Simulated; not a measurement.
A sound run on Gd2CCl (R-3m), volume scaled by 1.04 (DFT, PBE, PAW with the program's default frozen-core files, scalar-relativistic):

```yaml
crystal:
  lattice:
    - [1.8728596437, 1.0812960194, 6.9479642993]
    - [-1.8728596437, 1.0812960194, 6.9479642993]
    - [0.0, -2.1625920388, 6.9479642993]
  atoms:
    - { symbol: Gd, position: [0.77051407, 0.77051407, 0.77051407], spin: 7.0 }
    - { symbol: Gd, position: [0.22948593, 0.22948593, 0.22948593], spin: 7.0 }
    - { symbol: C, position: [0.5, 0.5, 0.5] }
    - { symbol: Cl, position: [0.0, 0.0, 0.0] }
magnetization:
  spin_polarized: true
kpoints:
  mp_grid: { grid: [9, 9, 9] }
scf:
  occupations: { method: fermi_dirac, width: 0.1 }
hamiltonian:
  xc: pbe
  pseudopotentials: { kind: paw }
output:
  forces: true
  stress: true
  eigenvalues: true
  populations: true
```

It converged in 15 iterations. Site moments (μB): Gd1 6.89, Gd2 6.89, C3 -0.11, Cl4 0.00. Cell moment 14.26 μB. Pressure -2.37 GPa.

The input is then changed, output keys apart:

```diff
+  initial_density: { chi_scale: 0.0 }
-  xc: pbe
+  xc: revpbe
```

Task: What happens?

Result: The calculation finished and met its thresholds. Free energy -20018.3750 eV against -19999.2507 eV (not comparable, since the functional, the files or the filling changed), cell moment 14.28 μB, pressure -0.49 GPa.
```
basis.fft_grid_basis auto: the FFT boxes are laid along the combinations [[1, -1, 0], [0, 1, 0], [0, -1, 1]] of the cell's own vectors, 3.746, 7.277 and 3.746 Å long. The dense box has 27×50×27 points. Along the cell's own vectors, as sized, it would have 50×50×50, 3.43 times as many. Of the 12 symmetry operations that the crystal satisfies within crystal.symmetry.tolerance (time reversal apart; o …
Gd: projections on atomic orbitals take those of the free atom [Kr 4d10] 4f7 5s2 5p6 5d1 6s2, of charge +0.00 (hamiltonian.pseudopotentials.projection_atoms); the dataset's partial waves leave at most 2.5e-4 of an orbital's norm unspanned inside its sphere
Engine: dft
Pseudopotentials: kind: paw
Pseudopotential: Gd, paw, valence charge 18, recommended cutoff 420 eV (normal), Gd.paw
Pseudopotential: C, paw, valence charge 4, recommended cutoff 420 eV (normal), C.paw
Pseudopotential: Cl, paw, valence charge 7, recommended cutoff 420 eV (normal), Cl.paw
Functional definition: revPBE
  parameter kappa = 1.245
  parameter beta = 0.06672455060314922
  exchange = pbe_x(kappa = kappa, mu = beta*pi^2/3)
  correlation = pbe_c(beta = beta)
Crystal: 4 atoms, lattice volume = 84.423 Å³
Basis set: ecut = 420 eV, 1679 PW (Γ), FFT grids on a1−a2, a2, −a2+a3, exchange–correlation on 54×100×54 points (8 copies of the dense FFT grid, shifted against one another)
[...]
  P = ⅓ Tr σ = -0.4918 GPa (-4.918 kbar)
--- Band table (eV; the first three rows and the last of 170) ---
  k-point 0 ↑: bands = ["-32.2873", "-32.2215", "-10.1928", "-9.5530", "-9.5530", "-9.5521", "-9.4588", "-9.4588", "-5.2772", "3.4778", "5.6833", "7.2214", "7.2214", "8.1525", "8.2283", "8.2283", "8.2283", "8.2546", "8.2546", "8.2774", "8.2975", "8.3313", "8.3313", "8.3483", "8.3483", "8.3890", "8.3967", "9.8932", "11.1691", "11.1691", "13.5748", "13.7901", "13.8710", "13.8710", "15.2559", "15.2559", "16.4055"]
  k-point 1 ↑: bands = ["-32.2824", "-32.2201", "-10.1680", "-9.6459", "-9.5725", "-9.5269", "-9.5047", "-9.4628", "-5.2429", "3.5345", "5.7541", "7.0073", "7.1782", "8.1612", "8.2231", "8.2256", "8.2355", "8.2627", "8.2639", "8.2879", "8.3002", "8.3312", "8.3377", "8.3440", "8.3451", "8.3795", "8.3990", "9.9908", "10.7863", "11.1882", "13.4675", "13.8449", "14.1510", "14.2053", "15.0941", "15.2747", "16.2472"]
  k-point 2 ↑: bands = ["-32.2694", "-32.2171", "-10.1088", "-9.7938", "-9.6378", "-9.6176", "-9.5209", "-9.4767", "-5.1618", "3.6815", "5.8833", "6.4701", "7.0707", "8.1652", "8.2263", "8.2480", "8.2537", "8.2697", "8.2851", "8.2912", "8.3194", "8.3226", "8.3351", "8.3396", "8.3512", "8.3572", "8.4069", "10.2613", "10.3835", "11.2263", "12.7955", "14.0844", "14.6310", "14.8428", "15.1281", "15.5140", "16.3819"]
  k-point 84 ↓: bands = ["-29.1688", "-29.0908", "-7.9515", "-7.5667", "-7.2656", "-7.2653", "-7.1860", "-7.1351", "-5.0334", "3.5283", "6.2078", "7.0635", "7.2727", "9.6420", "10.8578", "10.9457", "13.1208", "13.3543", "13.3716", "13.4497", "13.4564", "13.4677", "13.5535", "13.5575", "13.5636", "13.6135", "13.6373", "13.6415", "13.6700", "13.7570", "14.3461", "15.1881", "15.3160", "15.3715", "16. …
--- Löwdin populations: 4 sites ---
  site symbol       q [e]    m [muB]
     0     Gd     17.4979     7.2135
     1     Gd     17.4979     7.2135
     2      C      4.6842    -0.1463
     3     Cl      7.2404    -0.0026
  spilling = 0.001695 (of n_electrons = 47.000000)
```

Of two timed runs behind this (inputs of 4 atoms), the shorter needed 15 s of wall time and the longer 16 s, on 2 threads of Intel Xeon 6975P-C (Granite Rapids). Launch command: `dft run input.yaml --threads 2 --pin off --max-ram 6144MiB --backend cpu --events-out ev --progress --plain --runs-dir out`. The hosts were shared with other jobs. The program was a development build.
